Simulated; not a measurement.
Geometry optimisation: input, command and trajectory.

```yaml
crystal:
  lattice:
    - [5.308172, -3.079014, 0.0]
    - [5.308172, 3.079014, 0.0]
    - [-3.103352, 0.0, 5.827043]
  atoms:
    - { symbol: Ca, position: [0.646334, 0.353666, 0.0] }
    - { symbol: Ca, position: [0.844867, 0.831793, 0.509298] }
    - { symbol: Ca, position: [0.168207, 0.155133, 0.490702] }
    - { symbol: Mg, position: [0.339815, 0.99739, 0.996729] }
    - { symbol: Mg, position: [0.00261, 0.660185, 0.003271] }
    - { symbol: Mg, position: [0.498168, 0.501832, 0.5] }
basis:
  ecutwfc: 500
kpoints:
  mp_grid: { grid: [8, 8, 6] }
hamiltonian:
  xc: r2scan
scf:
  occupations: { method: gaussian, width: 0.1 }
output:
  forces: true
  stress: true
  eigenvalues: true
  write_density: true
  write_potential: true
  elf: true
  volumetric_format: npy
relax:
  adjacent_minimum: "off"
  f_tol: 0.005
  max_steps: 80
  cell: { stress_tol: 0.05 }
```

```bash
dft run input.yaml --threads 1 --pin off --max-ram 2560MiB --backend cpu --events-out ev --progress --plain --runs-dir out
```

Theory: DFT r2SCAN, scalar-relativistic, plane waves, PAW.

Of 14 frames 10 are shown, positions in Å and forces in eV/Å; the SCF threshold varies from step to step. Steps run on the plane waves of an earlier cell, with a Pulay correction in the pressure. The basis is chosen afresh for the last frame, the zero of the energies, and at times for earlier ones too; energy and pressure step there, also at an unchanged geometry.

```xyz
6
Lattice="5.3082 -3.0790 0.0000 5.3082 3.0790 0.0000 -3.1034 0.0000 5.8270" Properties=species:S:1:pos:R:3:forces:R:3 pbc="T T T" step=1 free_energy_over_end_meV_per_atom=44.62 pressure_GPa=0.10
Ca    5.3082   -0.9011    0.0000    0.0000    0.0115    0.0000
Ca    7.3195   -0.0403    2.9677    0.0247   -0.0062    0.0635
Ca    0.1935   -0.0403    2.8593   -0.0247   -0.0062   -0.0635
Mg    4.0049    2.0247    5.8080    0.0516   -0.0031   -0.0375
Mg    3.5081    2.0247    0.0191   -0.0516   -0.0031    0.0375
Mg    3.7565    0.0113    2.9135    0.0000    0.0071    0.0000
6
Lattice="5.3044 -3.0676 -0.0131 5.3044 3.0676 -0.0131 -3.1155 0.0000 5.8774" Properties=species:S:1:pos:R:3:forces:R:3 pbc="T T T" step=2 free_energy_over_end_meV_per_atom=43.06 pressure_GPa=0.01
Ca    5.3044   -0.8880   -0.0131    0.0000    0.0237    0.0000
Ca    7.3102   -0.0428    2.9968   -0.0011   -0.0133    0.0380
Ca    0.1831   -0.0428    2.8544    0.0011   -0.0133   -0.0380
Mg    4.0050    2.0160    5.8276    0.0410    0.0062   -0.0158
Mg    3.4883    2.0160    0.0235   -0.0410    0.0062    0.0158
Mg    3.7466    0.0092    2.9256    0.0000   -0.0095    0.0000
6
Lattice="5.4271 -3.0218 -0.0943 5.4271 3.0218 -0.0943 -3.2764 0.0000 5.8873" Properties=species:S:1:pos:R:3:forces:R:3 pbc="T T T" step=4 free_energy_over_end_meV_per_atom=37.67 pressure_GPa=-0.02
Ca    5.4271   -0.7534   -0.0943    0.0000    0.0359    0.0000
Ca    7.4557   -0.1238    2.9642    0.0124   -0.0230    0.0037
Ca    0.1220   -0.1238    2.7345   -0.0124   -0.0230   -0.0037
Mg    4.1051    2.0450    5.7409    0.0736    0.0099    0.0423
Mg    3.4726    2.0450   -0.0423   -0.0736    0.0099   -0.0423
Mg    3.7889   -0.0671    2.8493    0.0000   -0.0095    0.0000
6
Lattice="5.5167 -2.9436 -0.1856 5.5167 2.9436 -0.1856 -3.4290 0.0000 5.9803" Properties=species:S:1:pos:R:3:forces:R:3 pbc="T T T" step=5 free_energy_over_end_meV_per_atom=31.69 pressure_GPa=0.12
Ca    5.5167   -0.5741   -0.1856    0.0000    0.0392    0.0000
Ca    7.5481   -0.2222    3.0145    0.0007   -0.0035   -0.0209
Ca    0.0563   -0.2222    2.5947   -0.0007   -0.0035    0.0209
Mg    4.2610    2.0574    5.7331   -0.0746    0.0137    0.0762
Mg    3.3434    2.0574   -0.1239    0.0746    0.0137   -0.0762
Mg    3.8022   -0.1527    2.8046    0.0000   -0.0597    0.0000
6
Lattice="5.8691 -2.8451 -0.2386 5.8691 2.8451 -0.2386 -3.6932 0.0000 5.8513" Properties=species:S:1:pos:R:3:forces:R:3 pbc="T T T" step=7 free_energy_over_end_meV_per_atom=13.51 pressure_GPa=0.08
Ca    5.8691   -0.4910   -0.2386    0.0000    0.0114    0.0000
Ca    8.0805   -0.3422    2.7915    0.0190   -0.0332   -0.0025
Ca   -0.0355   -0.3422    2.5827   -0.0190   -0.0332    0.0025
Mg    4.5101    2.1624    5.6904   -0.1030    0.0396    0.0126
Mg    3.5349    2.1624   -0.3163    0.1030    0.0396   -0.0126
Mg    4.0225   -0.3043    2.6871    0.0000   -0.0244    0.0000
6
Lattice="6.0661 -2.7834 -0.2329 6.0661 2.7834 -0.2329 -3.8022 0.0000 5.7629" Properties=species:S:1:pos:R:3:forces:R:3 pbc="T T T" step=8 free_energy_over_end_meV_per_atom=5.72 pressure_GPa=0.16
Ca    6.0661   -0.4706   -0.2329    0.0000   -0.0174    0.0000
Ca    8.4192   -0.4344    2.6728   -0.0766    0.0403   -0.0492
Ca   -0.0891   -0.4344    2.6243    0.0766    0.0403    0.0492
Mg    4.5702    2.2544    5.6867    0.0638    0.0306   -0.0379
Mg    3.7599    2.2544   -0.3896   -0.0638    0.0306    0.0379
Mg    4.1651   -0.3861    2.6486    0.0000   -0.1243    0.0000
6
Lattice="6.3846 -2.7531 -0.2311 6.3846 2.7531 -0.2311 -3.9863 0.0000 5.5327" Properties=species:S:1:pos:R:3:forces:R:3 pbc="T T T" step=10 free_energy_over_end_meV_per_atom=0.93 pressure_GPa=0.13
Ca    6.3846   -0.4580   -0.2311    0.0000    0.0004    0.0000
Ca    8.8878   -0.4651    2.4764   -0.0331    0.0027    0.0607
Ca   -0.1049   -0.4651    2.5942    0.0331    0.0027   -0.0607
Mg    4.8054    2.3060    5.4622   -0.0165   -0.0091    0.0324
Mg    3.9776    2.3060   -0.3916    0.0165   -0.0091   -0.0324
Mg    4.3915   -0.4708    2.5353    0.0000    0.0119    0.0000
6
Lattice="6.4224 -2.7555 -0.2520 6.4224 2.7555 -0.2520 -4.0315 0.0000 5.5460" Properties=species:S:1:pos:R:3:forces:R:3 pbc="T T T" step=11 free_energy_over_end_meV_per_atom=0.48 pressure_GPa=-0.07
Ca    6.4224   -0.4603   -0.2520    0.0000    0.0033    0.0000
Ca    8.9230   -0.4581    2.4788    0.0159   -0.0027   -0.0117
Ca   -0.1097   -0.4581    2.5631   -0.0159   -0.0027    0.0117
Mg    4.8162    2.2950    5.4543   -0.0041    0.0007   -0.0044
Mg    3.9972    2.2950   -0.4124    0.0041    0.0007    0.0044
Mg    4.4067   -0.4581    2.5210    0.0000    0.0006    0.0000
6
Lattice="6.4505 -2.7519 -0.2509 6.4505 2.7519 -0.2509 -4.0466 0.0000 5.5136" Properties=species:S:1:pos:R:3:forces:R:3 pbc="T T T" step=13 free_energy_over_end_meV_per_atom=0.38 pressure_GPa=0.00
Ca    6.4505   -0.4586   -0.2509    0.0000   -0.0008    0.0000
Ca    8.9706   -0.4593    2.4547   -0.0032    0.0027    0.0007
Ca   -0.1163   -0.4593    2.5571    0.0032    0.0027   -0.0007
Mg    4.8306    2.2935    5.4261   -0.0004   -0.0004    0.0021
Mg    4.0237    2.2935   -0.4143    0.0004   -0.0004   -0.0021
Mg    4.4272   -0.4579    2.5059    0.0000   -0.0038    0.0000
6
Lattice="6.4505 -2.7519 -0.2509 6.4505 2.7519 -0.2509 -4.0466 0.0000 5.5136" Properties=species:S:1:pos:R:3:forces:R:3 pbc="T T T" step=14 free_energy_over_end_meV_per_atom=0.00 pressure_GPa=0.01
Ca    6.4505   -0.4586   -0.2509    0.0000   -0.0008    0.0000
Ca    8.9706   -0.4593    2.4547   -0.0032    0.0027    0.0008
Ca   -0.1163   -0.4593    2.5571    0.0032    0.0027   -0.0008
Mg    4.8306    2.2935    5.4261   -0.0006   -0.0004    0.0022
Mg    4.0237    2.2935   -0.4143    0.0006   -0.0004   -0.0022
Mg    4.4272   -0.4579    2.5059    0.0000   -0.0038    0.0000
```

Time: 17 min on 1 thread of Intel(R) Xeon(R) 6975P-C (Granite Rapids), on a shared host, peak memory 1.4 GiB.